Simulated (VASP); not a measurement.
Runs of VASP 6.6.1 on SiC (Moissanite 3C). Symmetry: F-43m, No. 216, cubic system. Conventional cell: a = 4.358 Å, b = 4.358 Å, c = 4.358 Å, α = 90.00°, β = 90.00°, γ = 90.00°. Around Si (site symmetry -43m) lie 4 C at 1.89 Å. C (site symmetry -43m) is surrounded by 4 Si at 1.89 Å. 

| task | level | k mesh | smearing | grid for exact exchange (PRECFOCK) | exchange at q = 0 | mesh quality | gap on the mesh (eV) | pressure (GPa) |
| --- | --- | --- | --- | --- | --- | --- | --- | --- |
| band structure | r2SCAN50 | 5 × 5 × 5 | fermi-dirac 0.05 eV | Fast | default | coarse | - | (c) |
| band structure | rSCAN | 10 × 10 × 10 | fermi-dirac 0.05 eV | - | - | not flagged | 1.75 | -1.4 |
| Born charges and dielectric tensor | PBEsol | 10 × 10 × 10 | fermi-dirac 0.05 eV | - | - | not flagged | 1.23 | - |
| single point | PBE | 10 × 10 × 10 | gaussian 0.026 eV | - | - | not flagged | 1.36 | 3.2 |
| band structure | SCAN | 10 × 10 × 10 | fermi-dirac 0.05 eV | - | - | not flagged | 1.71 | -1.0 |
| band structure | revTPSS | 10 × 10 × 10 | fermi-dirac 0.05 eV | - | - | not flagged | (b) | (a) |
| single point | PBE | 10 × 10 × 10 | gaussian 0.012 eV | - | - | not flagged | 1.36 | 3.2 |
| band structure | TPSSh | 5 × 5 × 5 | fermi-dirac 0.05 eV | Fast | truncated | coarse | - | -0.8 |

Alike in all rows: potentials or basis VASP PAW PBE potentials, release 64 (Si, C); no spin polarisation; cell as given; cutoff (eV) 520.

**Question.** Fill in the values left out.

**Answer.** (a) -0.2; (b) 1.19; (c) -7.2.

Caveats: some runs use coarse meshes; the PAW data sets were made with another functional, which shifts forces and pressure a little (some runs); an unscreened hybrid on a path of extra k points without a Coulomb cutoff has errors near the mesh points, so the bands along the path aren't reliable (some runs).

A k mesh can miss the band edges.

Run times: 8 timed runs behind this (inputs of 2 atoms) needed 5.6 s to 5.8 min of wall time each (median 67 s), on one MPI rank of various Intel Xeon processors. Among them: PBE single point (2 runs), 5.6 to 12 s each; revTPSS band structure, 23 s; SCAN band structure, 65 s; rSCAN band structure, 68 s; TPSSh band structure, 2.9 min; r2SCAN50 band structure, 5.8 min. Launch command: `mpirun -np 1 vasp_std > vasp.out`. This isn't a like-for-like benchmark. The hosts were shared with other jobs.
